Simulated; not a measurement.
How far is PAW off for ZrGeSe?

```yaml
crystal:
  lattice:
    - [3.70600, 0.00000, 0.00000]
    - [0.00000, 3.70600, 0.00000]
    - [0.00000, 0.00000, 8.27100]
  atoms:
    - { symbol: Zr, position: [0.00000, 0.50000, 0.26300] }
    - { symbol: Zr, position: [0.50000, 0.00000, 0.73700] }
    - { symbol: Ge, position: [0.00000, 0.00000, 0.00000] }
    - { symbol: Ge, position: [0.50000, 0.50000, 0.00000] }
    - { symbol: Se, position: [0.00000, 0.50000, 0.62000] }
    - { symbol: Se, position: [0.50000, 0.00000, 0.38000] }
```

Atom numbers follow the list: Zr1, Zr2, Ge3, Ge4, Se5, Se6.

The conventional cell has a = 3.706 Å, b = 3.706 Å, c = 8.271 Å, α = 90.00°, β = 90.00°, γ = 90.00°. Around Zr (atom 1) lie 5 Se at 2.79 to 2.95 Å and 4 Ge at 2.86 Å. Ge (atom 3) is surrounded by 4 Ge at 2.62 Å and 4 Zr at 2.86 Å. Around Se (atom 5) lie 5 Zr at 2.79 to 2.95 Å.

The cell is COD entry 1527644, as deposited and not checked against the literature; nothing was relaxed.

All numbers are computed: DFT, PBE, PAW with the program's default frozen-core files, scalar-relativistic; DFT, PBE, all-electron PAW with datasets made for the crystal, scalar-relativistic; DFT, PBE, all-electron LAPW, scalar-relativistic.

For PAW: a Γ-centred 6×6×3 k mesh, Fermi–Dirac smearing of 0.01 eV, cutoff 420 eV, no spin polarisation; the mesh is coarse along some axis. The crystal-made all-electron datasets (AE datasets) take a cutoff of 320 eV at this cell. LAPW targets a basis error of 0.5 meV/atom. The runs share mesh, smearing and spin set-up. Plane-wave (PAW) pressures include the program's estimate of the Pulay term.

Stress and pressure are positive in compression.

No spin–orbit coupling: at heavy atoms the gradients can be off by tens of per cent for that reason.

In a metal, gradients converge slowly with the k mesh: the values move by tens of per cent from one mesh to another, at times in sign, so only the comparison on one mesh counts.

Levels count from the Fermi level.

| quantity | PAW | AE datasets | LAPW |
| --- | --- | --- | --- |
| pressure (GPa) | 3.06 | 3.08 | 3.08 |
| stress xx (GPa) | 3.12 | 3.15 | 3.14 |
| stress zz (GPa) | 2.93 | 2.95 | 2.95 |
| force on Zr1, z (eV/Å) | 0.043 | 0.044 | 0.044 |
| force on Se5, z (eV/Å) | 0.071 | 0.070 | 0.070 |
| highest filled level at X (eV) | -0.517 | -0.517 | -0.517 |
| lowest empty level at X (eV) | 0.654 | 0.654 | 0.654 |
| highest filled level at Z (eV) | -1.566 | -1.566 | -1.566 |
| lowest empty level at Z (eV) | 0.245 | 0.246 | 0.246 |
| field gradient Vzz at Zr1 (10²¹ V/m²) | -2.32 | -2.32 | – |
| field gradient Vzz at Ge3 (10²¹ V/m²) | -13.13 | -13.09 | – |
| field gradient Vzz at Se5 (10²¹ V/m²) | -2.79 | -2.81 | – |

Cost: 3 timed runs behind this (inputs of 6 atoms) took 32 to 88 s of wall time each, on 2 threads (processor not recorded). The program was a development build.
